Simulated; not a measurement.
A plane-wave DFT run (scalar-relativistic PAW potentials unless the input names others): input and command.

```yaml
crystal:
  lattice:
    - [3.917596608, -1.8192e-06, -0.0037754047]
    - [-1.8192e-06, 3.917596608, -0.0037754047]
    - [1.9561390016, 1.9561390016, 2.7580409776]
  atoms:
    - { symbol: "Y", position: [0.0, 0.0, 0.0] }
    - { symbol: S, position: [0.5, 0.5, 0.0] }
kpoints:
  mp_grid: { grid: [9, 9, 12] }
hamiltonian:
  xc: pbe
scf:
  occupations: { method: gaussian, width: 0.1 }
output:
  forces: true
  eigenvalues: true
  stress: true
accuracy: medium
```

```bash
dft run input.yaml --threads 2 --pin off --max-ram 5120MiB --backend cpu --events-out ev --progress --plain --runs-dir out
```

Abridged log:
```
Basis set: ecut = 420 eV, 869 PW (Γ), exchange–correlation on 54×54×54 points (8 copies of the dense FFT grid, shifted against one another)
Bands: 13, of which v1, the nominal top of the filled ones, is band 9 counted from 1 (8 counted from 0)
Symmetry: 4 space group operations
k-points: 275 of 972
SCF iter   1: F=—  HF=-4754.800071 eV  |F-HF|=—  |Δ(HF+E_count)|=         —  Δρ=8.28e-4  dr2=2.89e-4  ethr=1.77e-3  ⟨swp⟩=5.7  Hψ=19901  notcnv=0
SCF iter   2: F=—  HF=-4754.797728 eV  |F-HF|=—  |Δ(HF+E_count)|=   2.34e-3  Δρ=5.64e-4  dr2=2.06e-4  ethr=1.70e-6  ⟨swp⟩=2.6  Hψ=8757  notcnv=0
SCF iter   3: F=—  HF=-4754.797717 eV  |F-HF|=—  |Δ(HF+E_count)|=   1.13e-5  Δρ=3.87e-4  dr2=9.11e-5  ethr=1.21e-6  ⟨swp⟩=1.0  Hψ=3497  notcnv=0
SCF iter   4: F=—  HF=-4754.797741 eV  |F-HF|=—  |Δ(HF+E_count)|=   2.40e-5  Δρ=1.85e-4  dr2=9.77e-6  ethr=5.36e-7  ⟨swp⟩=2.0  Hψ=4452  notcnv=0
SCF iter   5: F=—  HF=-4754.797786 eV  |F-HF|=—  |Δ(HF+E_count)|=   4.54e-5  Δρ=2.34e-4  dr2=3.94e-5  ethr=5.75e-8  ⟨swp⟩=2.3  Hψ=6028  notcnv=0  recentre
SCF iter   6: F=—  HF=-4754.797767 eV  |F-HF|=—  |Δ(HF+E_count)|=   1.97e-5  Δρ=9.08e-5  dr2=2.15e-6  ethr=5.75e-8  ⟨swp⟩=2.4  Hψ=5554  notcnv=0
SCF iter   7: F=—  HF=-4754.797774 eV  |F-HF|=—  |Δ(HF+E_count)|=   6.88e-6  Δρ=6.63e-5  dr2=2.52e-6  ethr=1.26e-8  ⟨swp⟩=2.5  Hψ=5131  notcnv=0
SCF iter   8: F=—  HF=-4754.797774 eV  |F-HF|=—  |Δ(HF+E_count)|=   5.51e-7  Δρ=3.19e-5  dr2=7.23e-7  ethr=1.26e-8  ⟨swp⟩=2.0  Hψ=4564  notcnv=0
SCF iter   9: F=-4754.797774 eV  HF=-4754.797774 eV  |F-HF|=1.31e-8  |Δ(HF+E_count)|=   1.75e-7  Δρ=4.60e-6  dr2=1.63e-8  ethr=5.88e-10  ⟨swp⟩=3.8  Hψ=13921  notcnv=0
SCF 1 converged in 9 iterations: F = -4754.797774 eV  dr2 = 1.63e-8
SCF converged after 9 iterations
Free energy (F): -4754.797774 eV
Harris-Foulkes:  -4754.797774 eV  (|F-HF|=1.31e-8)
Internal energy: -4754.793567 eV  (E = F + TS)
E sigma→0 (E₀):  -4754.795670 eV
Entropy (-TS):   -0.004207 eV (-2.103 meV/atom)
Fermi energy:    12.164938 eV
--- Forces (eV/Å), atoms counted from 1 ---
  atom   1  Y      0.00000000     0.00000000     0.00000000
  atom   2  S      0.00000000     0.00000000     0.00000000
--- Stress (GPa, compression-positive) ---
       -0.435746      -0.052557      -0.004213
       -0.052557      -0.435746      -0.004213
       -0.004213      -0.004213      -0.009951
  P = ⅓ Tr σ = -0.2938 GPa (-2.938 kbar)
```

Apart from outputs and empty bands, the input differs from a reference run on usual settings in accuracy: not typed → "medium"; basis.ecutwfc: 420 → not typed. The reference, at the same geometry (not necessarily relaxed), gave pressure -0.29 GPa, largest force 0.000 eV/Å, no gap on the mesh. This run converged in 9 SCF iterations (reference: 9) with an energy at zero smearing within 0.01 meV/atom of the reference's, pressure -0.29 GPa, largest force 0.000 eV/Å, no gap on the mesh.

Time: 3.2 s on 2 threads of Intel(R) Xeon(R) Platinum 8375C CPU @ 2.90GHz (Ice Lake), with other jobs on the host, peak memory 0.46 GiB.